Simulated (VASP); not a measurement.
# WS2 (R3m) in VASP: further runs

Aim: see how the results for WS2 move with the level of theory and the settings. Levels: PBEsol, PBE. Tasks: single point, relaxation of cell and atoms.

All numbers are computed with VASP 6.6.1; they aren't measurements. Logs are shortened: lines on timing, memory, paths and dates and some standing lists are left out, and cuts for length are marked.

## (1) The crystal as given

Symmetry: R3m, No. 160, trigonal system. The conventional cell has a = 3.158 Å, b = 3.158 Å, c = 18.490 Å, α = 90.00°, β = 90.00°, γ = 120.00°. W (site symmetry 3m) is surrounded by 6 S at 2.39 to 2.42 Å. Around S (site symmetry 3m) lie 3 W at 2.42 Å. Around S (site symmetry 3m) lie 3 W at 2.39 Å.

Measurements of this composition are mostly on another form, of space group No. 194.

## (2) Single point, PBEsol, spin-orbit coupling, no magnetisation

The input, INCAR:

```
PREC     = Accurate       # precision mode
ENCUT    = 400            # plane-wave cutoff, eV
EDIFF    = 0.001          # SCF threshold, eV
ISMEAR   = 0              # smearing method
SIGMA    = 0.02           # smearing width, eV
LREAL    = False          # projectors in reciprocal space
LASPH    = True           # aspherical terms in the spheres
NELM     = 100            # most SCF steps
ALGO     = Normal         # electronic algorithm
ISIF     = 2              # what is computed and relaxed
LWAVE    = False          # write WAVECAR
LCHARG   = False          # write CHGCAR
MAGMOM   = 0 0 0 0 0 0 0 0 0 # initial moments
LORBIT   = 11             # projections on sites
LSORBIT  = True           # spin-orbit coupling
GGA_COMPAT= False        
LMAXMIX  = 4              # l up to which the mixer works
GGA      = PS             # functional
NBANDS   = 42             # bands
```

The input, KPOINTS:

```
regular mesh
0
Gamma
  6 6 6
```

The input, POSCAR:

```
WS2
1.0
    1.5790000000      0.9116360751      6.1633333333
   -1.5790000000      0.9116360751      6.1633333333
    0.0000000000     -1.8232721501      6.1633333333
W S
1 2
Direct
    0.0000000000      0.0000000000      0.0000000000
    0.5810000000      0.5810000000      0.5810000000
    0.7503000000      0.7503000000      0.7503000000
```

Potentials or basis: VASP PAW PBE potentials, release 64 (W_sv, S).

Launch:

```
$ cat potpaw_PBE.64/W_sv/POTCAR potpaw_PBE.64/S/POTCAR > POTCAR
$ mpirun -np 1 vasp_ncl > vasp.out
```

OUTCAR:

```text
PREC = Accurate
   ENCUT = 400
   EDIFF = 0.001
   ISMEAR = 0
   LREAL = False
   LASPH = True
   NELM = 100
   ISIF = 2
   LORBIT = 11
   LSORBIT = True
   GGA = PS

 Found     56 irreducible k-points:

 Following reciprocal coordinates:
            Coordinates               Weight
  0.000000  0.000000  0.000000      1.000000
  0.166667  0.000000  0.000000      3.000000
 -0.166667 -0.000000 -0.000000      3.000000
  0.333333  0.000000  0.000000      3.000000
 -0.333333  0.000000 -0.000000      3.000000
  0.500000  0.000000  0.000000      3.000000
   k-points           NKPTS =     56   k-points in BZ     NKDIM =     56   number of bands    NBANDS=     42
   number of dos      NEDOS =    301   number of ions     NIONS =      3
   total plane-waves  NPLWV =  74088
   dimension x,y,z NGX =    42 NGY =   42 NGZ =   42
   dimension x,y,z NGXF=    84 NGYF=   84 NGZF=   84
   ions per type =               1   2
   NGX,Y,Z   is equivalent  to a cutoff of  10.86, 10.86, 10.86 a.u.
   NGXF,Y,Z  is equivalent  to a cutoff of  21.73, 21.73, 21.73 a.u.
 SYSTEM =  unknown system
   PREC   = accura    normal or accurate (medium, high low for compatibility)
   ISTART =      0    job   : 0-new  1-cont  2-samecut
   ICHARG =      2    charge: 1-file 2-atom 10-const
   ISPIN  =      1    spin polarized calculation?
   LNONCOLLINEAR =      T non collinear calculations
   LSORBIT =      T    spin-orbit coupling
   LASPH  =      T    aspherical Exc in radial PAW
   ENCUT  =  400.0 eV  29.40 Ry    5.42 a.u.  10.48 10.48 10.48*2*pi/ulx,y,z
   NELM   =    100;   NELMIN=  2; NELMDL= -5     # of ELM steps
   EDIFF  = 0.1E-02   stopping-criterion for ELM
   LREAL  =      F    real-space projection
   EDIFFG = 0.1E-01   stopping-criterion for IOM
   NSW    =      0    number of steps for IOM
   IBRION =     -1    ionic relax: 0-MD 1-quasi-New 2-CG
   NFREE  =      0    steps in history (QN), initial steepest desc. (CG)
   ISIF   =      2    stress and relaxation
   ISYM   =      2    0-nonsym 1-usesym 2-fastsym
   POTIM  = 0.5000    time-step for ionic-motion
   TEBEG  =    0.0;   TEEND  =   0.0 temperature during run
   PSTRESS=    0.0 pullay stress
   NELECT =      26.0000    total number of electrons
   NUPDOWN=      -1.0000    fix difference up-down
   EMIN   =  10.00;   EMAX   =-10.00  energy-range for DOS
   EFERMI =   0.00;   METHOD = LEGACY
   ISMEAR =     0;   SIGMA  =   0.02  broadening in eV -4-tet -1-fermi 0-gaus
   EFERMI_NEDOS =   21; number of points for ismear=-14 and -15
   IALGO  =     38    algorithm
   IMIX   =      4    mixing-type and parameters
     AMIX     =   0.40;   BMIX     =  1.00
     AMIX_MAG =   1.60;   BMIX_MAG =  1.00
  volume/ion in A,a.u.               =      17.74       119.74
  Fermi-wavevector in a.u.,A,eV,Ry     =   1.289266  2.436359 22.615687  1.662206
  Thomas-Fermi vector in A             =   2.421169
   LORBIT       =     11    0 simple, 1 ext, 2 COOP (PROOUT), +10 PAW based schemes
   GGA     = PS    functional components
   LHFCALC =     F    Hartree Fock is set to
   AEXX    =    0.0000 exact exchange contribution
   IVDW    =     0    specifies the selected vdW correction
   LEPSILON=     F    determine dielectric tensor
   LRPA    =     F    only Hartree local field effects (RPA)
 Gauss-broadening in eV      SIGMA  =   0.02
  energy-cutoff  :      400.00
  volume of cell :       53.23
 maximum number of plane-waves:      1960
 NGX is ok and might be reduce to    42
   NGX = 21   NGY = 21   NGZ = 21

 number of electron      26.0000000 magnetization       0.0000000      0.0000000      0.0000000

 number of electron      26.0000002 magnetization      -0.0000000     -0.0000000     -0.0000000

 number of electron      26.0000002 magnetization       0.0000000     -0.0000000     -0.0000000

 number of electron      26.0000002 magnetization       0.0000000     -0.0000000      0.0000000

 Free energy of the ion-electron system (eV)
  ---------------------------------------------------
[... 48 lines left out ...]
    -0.2222191     0.0000000    -0.2222191
    -0.2231656    -0.2222191     0.0000000
 l=   2
     0.0000000    -0.0051080     0.0000000    -0.0051080    -0.0222393
    -0.0051080     0.0000000    -0.0163683    -0.0043589    -0.0051080
     0.0000000    -0.0163683     0.0000000    -0.0163683     0.0000000
    -0.0051080    -0.0043589    -0.0163683     0.0000000    -0.0051080
    -0.0222393    -0.0051080     0.0000000    -0.0051080     0.0000000
 l=   3
     0.0000000     0.0000000     0.0000000     0.0000000     0.0000000     0.0000000     0.0000000
     0.0000000     0.0000000     0.0000000     0.0000000     0.0000000     0.0000000     0.0000000
     0.0000000     0.0000000     0.0000000     0.0000000     0.0000000     0.0000000     0.0000000
     0.0000000     0.0000000     0.0000000     0.0000000     0.0000000     0.0000000     0.0000000
     0.0000000     0.0000000     0.0000000     0.0000000     0.0000000     0.0000000     0.0000000
     0.0000000     0.0000000     0.0000000     0.0000000     0.0000000     0.0000000     0.0000000
     0.0000000     0.0000000     0.0000000     0.0000000     0.0000000     0.0000000     0.0000000

 Ion:    2  E_soc:     -0.0030097
 l=   1
     0.0000000    -0.0004686    -0.0005676
    -0.0004686     0.0000000    -0.0004686
    -0.0005676    -0.0004686     0.0000000
 l=   2
     0.0000000     0.0000000     0.0000000     0.0000000     0.0000000
     0.0000000     0.0000000     0.0000000     0.0000000     0.0000000
     0.0000000     0.0000000     0.0000000     0.0000000     0.0000000
     0.0000000     0.0000000     0.0000000     0.0000000     0.0000000
     0.0000000     0.0000000     0.0000000     0.0000000     0.0000000
 l=   3
     0.0000000     0.0000000     0.0000000     0.0000000     0.0000000     0.0000000     0.0000000
     0.0000000     0.0000000     0.0000000     0.0000000     0.0000000     0.0000000     0.0000000
     0.0000000     0.0000000     0.0000000     0.0000000     0.0000000     0.0000000     0.0000000
     0.0000000     0.0000000     0.0000000     0.0000000     0.0000000     0.0000000     0.0000000
     0.0000000     0.0000000     0.0000000     0.0000000     0.0000000     0.0000000     0.0000000
     0.0000000     0.0000000     0.0000000     0.0000000     0.0000000     0.0000000     0.0000000
     0.0000000     0.0000000     0.0000000     0.0000000     0.0000000     0.0000000     0.0000000

 Ion:    3  E_soc:     -0.0030096
 l=   1
     0.0000000    -0.0004752    -0.0005543
    -0.0004752     0.0000000    -0.0004752
    -0.0005543    -0.0004752     0.0000000
 l=   2
     0.0000000     0.0000000     0.0000000     0.0000000     0.0000000
     0.0000000     0.0000000     0.0000000     0.0000000     0.0000000
     0.0000000     0.0000000     0.0000000     0.0000000     0.0000000
     0.0000000     0.0000000     0.0000000     0.0000000     0.0000000
     0.0000000     0.0000000     0.0000000     0.0000000     0.0000000
 l=   3
     0.0000000     0.0000000     0.0000000     0.0000000     0.0000000     0.0000000     0.0000000
     0.0000000     0.0000000     0.0000000     0.0000000     0.0000000     0.0000000     0.0000000
     0.0000000     0.0000000     0.0000000     0.0000000     0.0000000     0.0000000     0.0000000
     0.0000000     0.0000000     0.0000000     0.0000000     0.0000000     0.0000000     0.0000000
     0.0000000     0.0000000     0.0000000     0.0000000     0.0000000     0.0000000     0.0000000
     0.0000000     0.0000000     0.0000000     0.0000000     0.0000000     0.0000000     0.0000000
     0.0000000     0.0000000     0.0000000     0.0000000     0.0000000     0.0000000     0.0000000

 total charge

# of ion       s       p       d       tot
------------------------------------------
    1        2.324   6.339   3.422  12.086
    2        1.355   2.333   0.000   3.689
    3        1.353   2.351   0.000   3.704
--------------------------------------------------
tot          5.033  11.024   3.422  19.479

 magnetization (x)

# of ion       s       p       d       tot
------------------------------------------
    1        0.000   0.000   0.000   0.000
    2        0.000   0.000   0.000   0.000
    3        0.000  -0.000   0.000  -0.000
--------------------------------------------------
tot          0.000   0.000   0.000   0.000

 magnetization (y)

# of ion       s       p       d       tot
------------------------------------------
    1        0.000   0.000   0.000   0.000
    2        0.000   0.000   0.000   0.000
    3        0.000   0.000   0.000   0.000
--------------------------------------------------
tot          0.000   0.000   0.000   0.000

 magnetization (z)

# of ion       s       p       d       tot
------------------------------------------
    1        0.000   0.000   0.000   0.000
    2        0.000   0.000   0.000   0.000
    3        0.000   0.000   0.000   0.000
--------------------------------------------------
tot          0.000   0.000   0.000   0.000
```

It took 7.9 min on 1 thread of Intel Xeon Platinum 8488C (Sapphire Rapids), shared host; peak memory 0.55 GiB.

The run converged, but some of its settings lie outside the range that counts as converged, so its numbers aren't taken as properties of the crystal.

What came out:

* Free energy: -26.0197 eV
* Pressure: 0.0 GPa
* Largest force: 0.595 eV/Å
* Valence electrons inside the program's atomic spheres: W 12.09; S 3.69, 3.70

Caveat: the k mesh is coarse (spacing up to 0.39 Å⁻¹), so the values aren't converged; the PAW data sets were made with another functional, which shifts forces and pressure a little.

## (3) Single point, PBE

The input, INCAR:

```
ALGO     = Normal         # electronic algorithm
EDIFF    = 1E-6           # SCF threshold, eV
ENCUT    = 520            # plane-wave cutoff, eV
GGA      = PE             # functional
ISIF     = 2              # what is computed and relaxed
ISMEAR   = 0              # smearing method
LASPH    = True           # aspherical terms in the spheres
LCHARG   = False          # write CHGCAR
LREAL    = False          # projectors in reciprocal space
LWAVE    = False          # write WAVECAR
NELM     = 60             # most SCF steps
PREC     = Accurate       # precision mode
SIGMA    = 0.02           # smearing width, eV
```

The input, KPOINTS:

```
k-points
0
Gamma
  10 10 10
```

The input, POSCAR:

```
WS2
1.0
    1.5790000000      0.9116360751      6.1633333333
   -1.5790000000      0.9116360751      6.1633333333
    0.0000000000     -1.8232721501      6.1633333333
W S
1 2
Cartesian
    0.0000000000      0.0000000000      0.0000000000
    0.0000000000      0.0000000001     10.7426899999
    0.0000000000      0.0000000001     13.8730469999
```

Potentials or basis: VASP PAW PBE potentials, release 64 (W_sv, S).

Launch:

```
$ cat potpaw_PBE.64/W_sv/POTCAR potpaw_PBE.64/S/POTCAR > POTCAR
$ mpirun -np 1 vasp_std > vasp.out
```

It took 3 min on 1 thread of Intel Xeon 6975P-C (Granite Rapids), shared host; peak memory 0.37 GiB.

It converged, with:

* Free energy: -23.6069 eV
* Pressure: 4.5 GPa
* Largest force: 0.611 eV/Å
* Band gap on the k mesh: 1.08 eV, indirect (least direct gap 2.24 eV)

Forces in eV/Å, atoms in the order of the input:
```
W    0.000  0.000 -0.611
S    0.000  0.000  0.099
S    0.000  0.000  0.511
```

Stress tensor (GPa, compression positive):
```
4.37 0.00 0.00
0.00 4.37 0.00
0.00 0.00 4.89
```

Levels at points of the mesh, in eV from the valence-band top:
```tsv
k point	band 11	band 12	band 13	band 14	band 15	band 16
(0.00, 0.00, 0.00)	-2.29	-1.58	-1.19	2.19	2.19	2.54
(0.50, 0.00, 0.00)	-2.59	-1.82	-1.72	2.32	2.62	3.65
(0.50, 0.50, 0.00)	-3.19	-2.02	-1.55	2.27	2.73	3.24
(0.50, 0.50, 0.50)	-2.26	-2.26	0.00	2.30	2.30	2.38
```

Caveat: spin-orbit coupling is left out, which moves the levels of the heavy elements. A hybrid or GW would open this gap; PBE tends to underestimate it.

## (4) Single point, PBE

The input, run.py:

```python
from ase.calculators.vasp import Vasp
from ase.dft.bandgap import bandgap
from ase.io import read

atoms = read('WS2.cif')
calc = Vasp(
    directory='calc',
    xc='pbe',
    pp='PBE',
    setups='materialsproject',
    prec='Accurate',
    encut=520,
    ediff=1e-06,
    ismear=0,
    sigma=0.02,
    lreal=False,
    lasph=True,
    nelm=80,
    algo='Normal',
    isif=2,
    lwave=False,
    lcharg=False,
    kpts=[10, 10, 10],
    gamma=True,
)
atoms.calc = calc

print('energy (eV):', atoms.get_potential_energy())
print('free energy (eV):', atoms.get_potential_energy(force_consistent=True))
print('forces (eV/A):')
print(atoms.get_forces())
print('stress (eV/A^3, Voigt):', atoms.get_stress())
print('Fermi level (eV):', calc.get_fermi_level())
gap, top, bottom = bandgap(calc)
print('band gap (eV):', gap, 'from (spin, k, band)', top, 'to', bottom)
```

The input, WS2.cif:

```cif
data_WS2
_cell_length_a 6.42736331
_cell_length_b 6.42736331
_cell_length_c 6.42736331
_cell_angle_alpha 28.44267393
_cell_angle_beta 28.44267393
_cell_angle_gamma 28.44267393
_space_group_name_H-M_alt 'P1'
_space_group_name_Hall 'P 1'
_space_group_IT_number 1
loop_
_space_group_symop_operation_xyz
'x,y,z'
loop_
_atom_site_label
_atom_site_type_symbol
_atom_site_symmetry_multiplicity
_atom_site_Wyckoff_symbol
_atom_site_fract_x
_atom_site_fract_y
_atom_site_fract_z
_atom_site_occupancy
W1 W 1 a 0.0000000000 0.0000000000 0.0000000000 1
S1 S 1 a 0.5810000000 0.5810000000 0.5810000000 1
S2 S 1 a 0.7503000000 0.7503000000 0.7503000000 1
```

Launch:

```
$ python run.py
```

Wall time 2.7 min (1 thread of Intel Xeon 6975P-C (Granite Rapids), shared host); peak memory 0.37 GiB.

The run converged. Its results:

| Property | Result |
| --- | --- |
| Free energy | -23.6069 eV |
| Pressure | 4.5 GPa |
| Largest force | 0.611 eV/Å |
| Band gap on the k mesh | 1.08 eV, indirect (least direct gap 2.24 eV) |

Forces on the atoms (eV/Å):
```
W   -0.585 -0.148 -0.089
S    0.095  0.024  0.015
S    0.490  0.124  0.075
```

Stress tensor (GPa, compression positive):
```
4.85 0.12 0.07
0.12 4.40 0.02
0.07 0.02 4.38
```

Levels at points of the mesh, in eV from the valence-band top:
```
           k point  band 9  band 10  band 11  band 12  band 13  band 14  band 15  band 16  band 17
(0.00, 0.00, 0.00)   -3.53    -2.29    -2.29    -1.58    -1.19     2.19     2.19     2.54     2.54
(0.50, 0.00, 0.00)   -5.32    -4.16    -2.59    -1.82    -1.72     2.32     2.62     3.65     3.88
(0.50, 0.50, 0.00)   -5.02    -4.08    -3.19    -2.02    -1.55     2.27     2.73     3.24     4.38
(0.50, 0.50, 0.50)   -3.55    -3.55    -2.26    -2.26     0.00     2.30     2.30     2.38     2.38
```

Caveat: spin-orbit coupling is left out, which moves the levels of the heavy elements.

## (5) Relaxation of cell and atoms, PBEsol

The input, INCAR:

```
SYSTEM = WS2
ALGO = Fast
EDIFF = 1E-6
EDIFFG = -0.02
ENCUT = 600
GGA = PS
IBRION = 2
ISIF = 3
ISMEAR = 0
LASPH = .TRUE.
LCHARG = .FALSE.
LREAL = .FALSE.
LWAVE = .FALSE.
NELM = 100
NSW = 40
PREC = Accurate
SIGMA = 0.02
```

The input, KPOINTS:

```
k-points
0
G
  8 8 8
  0 0 0
```

The input, POSCAR:

```
WS2
1.0
    1.5790000000      0.9116360751      6.1633333333
   -1.5790000000      0.9116360751      6.1633333333
    0.0000000000     -1.8232721501      6.1633333333
W S
1 2
Direct
    0.0000000000      0.0000000000      0.0000000000
    0.5810000000      0.5810000000      0.5810000000
    0.7503000000      0.7503000000      0.7503000000
```

Launch:

```
$ cat potpaw_PBE.64/W_sv/POTCAR potpaw_PBE.64/S/POTCAR > POTCAR
$ mpirun -np 1 vasp_std > vasp.out
```

Wall time 21 min (1 thread of Intel Xeon Platinum 8488C (Sapphire Rapids), shared host); peak memory 0.47 GiB.

Results (log left out):

```
Free energy                            : -25.2736 eV
Relaxed volume                         : 17.99 Å³/atom
Relaxed cell                           : a = 6.542 Å, b = 6.542 Å, c = 6.542 Å, α = 27.85°, β = 27.85°, γ = 27.85°
Space group after relaxing (to 0.05 Å) : R3m (No. 160)
Energy gained by relaxing              : 3.2 meV/atom
Ionic steps                            : 10
Pressure after relaxing                : 0.0 GPa
Largest force after relaxing           : 0.015 eV/Å
Band gap on the k mesh                 : 1.25 eV, indirect (least direct gap 2.35 eV)
```

Forces on the atoms (eV/Å):
```
W    0.000  0.000 -0.014
S    0.000  0.000  0.015
S    0.000  0.000 -0.001
```

Stress tensor (GPa, compression positive):
```
-0.04  0.00  0.00
 0.00 -0.04  0.00
 0.00  0.00  0.11
```

The path:
| step | energy change (eV) | largest force (eV/Å) | pressure (GPa) | volume (Å³) |
| --- | --- | --- | --- | --- |
| 1 | 0.0000 | 0.6018 | -0.45 | 53.23 |
| 2 | 0.0045 | 0.8376 | 1.00 | 52.85 |
| 3 | -0.0063 | 0.0215 | 0.12 | 53.06 |
| 4 | -0.0068 | 0.0890 | -0.11 | 53.15 |
| 5 | -0.0068 | 0.1047 | -0.17 | 53.16 |
| 6 | -0.0071 | 0.0785 | 0.05 | 53.15 |
| 7 | -0.0073 | 0.0591 | 0.39 | 53.14 |
| 8 | -0.0076 | 0.0540 | 0.35 | 53.22 |
| 9 | -0.0084 | 0.0410 | 0.23 | 53.46 |
| 10 | -0.0095 | 0.0148 | 0.01 | 53.96 |

Final structure:
```cif
data_structure
_symmetry_space_group_name_H-M 'P 1'
_symmetry_Int_Tables_number 1
_cell_length_a 6.5421
_cell_length_b 6.5421
_cell_length_c 6.5421
_cell_angle_alpha 27.849
_cell_angle_beta 27.849
_cell_angle_gamma 27.849
_cell_volume 53.96
loop_
_atom_site_label
_atom_site_type_symbol
_atom_site_fract_x
_atom_site_fract_y
_atom_site_fract_z
_atom_site_occupancy
W1 W 0.99935 0.99935 0.99935 1
S1 S 0.58285 0.58285 0.58285 1
S2 S 0.74910 0.74910 0.74910 1
```

Levels at points of the mesh, in eV from the valence-band top:
| k point | band 11 | band 12 | band 13 | band 14 | band 15 | band 16 |
| --- | --- | --- | --- | --- | --- | --- |
| (0.00, 0.00, 0.00) | -2.16 | -1.62 | -1.19 | 2.36 | 2.36 | 2.63 |
| (0.50, 0.00, 0.00) | -2.53 | -1.70 | -1.64 | 2.44 | 2.71 | 3.71 |
| (0.50, 0.50, 0.00) | -3.06 | -1.85 | -1.47 | 2.41 | 2.86 | 3.30 |
| (0.50, 0.50, 0.50) | -2.13 | -2.13 | 0.00 | 2.43 | 2.43 | 2.52 |

Caveat: the PAW data sets were made with another functional, which shifts forces and pressure a little; spin-orbit coupling is left out, which moves the levels of the heavy elements. As with any semilocal functional, this PBEsol gap is likely too small.
